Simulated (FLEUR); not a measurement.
# TaAl3 (I4/mmm) in FLEUR: further runs, part 2 of 2

FLEUR MaX-R8.1 (later development tree). The steps go on from the part before.

## Step 4: Equation of state, LDA, 15.12 Å³/atom (volume scaled by 0.96)

Changes to inp.xml since step 3:

```diff
@@ -24,3 +24,3 @@
       <xi:include xmlns:xi="http://www.w3.org/2001/XInclude" href="sym.xml"> </xi:include>
-      <bulkLattice scale="0.9795861087">
+      <bulkLattice scale="0.9864848297">
          <bravaisMatrix>
```

Run with:

```console
$ inpgen -f crystal.txt -profile fastHighL
$ # inp.xml edited to the form shown
$ fleur_MPI
```

It took 6.6 min on 1 thread of Intel Xeon 6975P-C (Granite Rapids), shared host; peak memory 0.14 GiB.

Results (log left out):

```
Free energy                                           : -444709.1924 eV
Band gap on the k mesh                                : none (metal or under the smearing width)
Valence electrons inside the program's atomic spheres : Ta 25.45; Al 8.83, 8.86 (radii Ta 2.64, Al 1.92 bohr)
```

## Step 5: Equation of state, LDA, 15.75 Å³/atom

Changes to inp.xml since step 4:

```diff
@@ -24,3 +24,3 @@
       <xi:include xmlns:xi="http://www.w3.org/2001/XInclude" href="sym.xml"> </xi:include>
-      <bulkLattice scale="0.9864848297">
+      <bulkLattice scale="1.0000000000">
          <bravaisMatrix>
```

Run with:

```console
$ inpgen -f crystal.txt -profile fastHighL
$ # inp.xml edited to the form shown
$ fleur_MPI
```

Wall time 7.3 min (1 thread of Intel Xeon 6975P-C (Granite Rapids), shared host); peak memory 0.15 GiB.

It converged, with:

```
Free energy                                           : -444709.1558 eV
Band gap on the k mesh                                : none (metal or under the smearing width)
Valence electrons inside the program's atomic spheres : Ta 25.36; Al 8.80, 8.83 (radii Ta 2.64, Al 1.92 bohr)
```

## Step 6: Equation of state, LDA, 16.38 Å³/atom (volume scaled by 1.04)

Changes to inp.xml since step 5:

```diff
@@ -24,3 +24,3 @@
       <xi:include xmlns:xi="http://www.w3.org/2001/XInclude" href="sym.xml"> </xi:include>
-      <bulkLattice scale="1.0000000000">
+      <bulkLattice scale="1.0131594038">
          <bravaisMatrix>
```

Potentials or basis: all-electron, FLAPW.

Run with:

```console
$ inpgen -f crystal.txt -profile fastHighL
$ # inp.xml edited to the form shown
$ fleur_MPI
```

It took 7.9 min on 1 thread of Intel Xeon 6975P-C (Granite Rapids), shared host; peak memory 0.16 GiB.

Results (log left out):

- Free energy: -444709.0414 eV
- Band gap on the k mesh: none (metal or under the smearing width)
- Valence electrons inside the program's atomic spheres: Ta 25.28; Al 8.78, 8.81 (radii Ta 2.64, Al 1.92 bohr)

## Step 7: Equation of state, LDA, 16.70 Å³/atom (volume scaled by 1.06)

Changes to inp.xml since step 6:

```diff
@@ -24,3 +24,3 @@
       <xi:include xmlns:xi="http://www.w3.org/2001/XInclude" href="sym.xml"> </xi:include>
-      <bulkLattice scale="1.0131594038">
+      <bulkLattice scale="1.0196128224">
          <bravaisMatrix>
```

Run with:

```console
$ inpgen -f crystal.txt -profile fastHighL
$ # inp.xml edited to the form shown
$ fleur_MPI
```

It took 8.3 min on 1 thread of Intel Xeon 6975P-C (Granite Rapids), shared host; peak memory 0.15 GiB.

It converged, with:

* Free energy: -444708.9597 eV
* Band gap on the k mesh: none (metal or under the smearing width)
* Valence electrons inside the program's atomic spheres: Ta 25.24; Al 8.77, 8.80 (radii Ta 2.64, Al 1.92 bohr)

## Step 8: Equation of state, LDA

Potentials or basis: all-electron, FLAPW.

This step only gathers the single runs of the series.

Results:

```
Equilibrium volume                        : 15.18 Å³/atom
Bulk modulus at fixed shape and positions : 144 GPa
Pressure derivative of the bulk modulus   : 4.1 (rough: it moves with the points fitted)
```

Energy against volume, from the lowest point:
| volume (Å³/atom) | energy (meV/atom) |
| --- | --- |
| 14.806 | 4.12 |
| 15.121 | 0.00 |
| 15.751 | 9.13 |
| 16.381 | 37.75 |
| 16.696 | 58.17 |

Caveat: the cell was scaled at fixed shape and fractional positions, which overstates the stiffness of a crystal with free parameters, most of all of layers and chains.
